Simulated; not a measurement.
AlGaP$_{2}$: zone-centre modes

Method: DFT PBEsol, scalar-relativistic, plane waves, PAW. Cutoff 420 eV, Γ-centred 8×8×6 k-points, Gaussian smearing of 0.05 eV. No spin polarisation.

The undisturbed cell (as given, not relaxed at this level, and it needn't be the usual structure):

```xyz
4
Lattice="3.8655 0.0000 0.0000 0.0000 3.8655 0.0000 0.0000 0.0000 5.4556" Properties=species:S:1:pos:R:3 pbc="T T T"
Al    1.9327    1.9327    2.7278
Ga    0.0000    0.0000    0.0000
P     0.0000    1.9327    1.3660
P     1.9327    0.0000    4.0896
```

Harmonic modes by finite displacements of 0.02 Å, without the LO–TO term.

Task: At this geometry, is the structure stable against these modes?

Result: Yes: no mode is imaginary beyond 10 cm⁻¹, and only the three translations lie near zero.

Task: List the wavenumbers in cm⁻¹.

Result: 0, 0, 0, 118, 118, 293, 342, 342, 352, 428, 433, 433.

Cost: 1 run of about 2.2 core-minutes, on Intel Xeon Platinum 8259CL (Skylake/Cascade Lake) (shared hosts).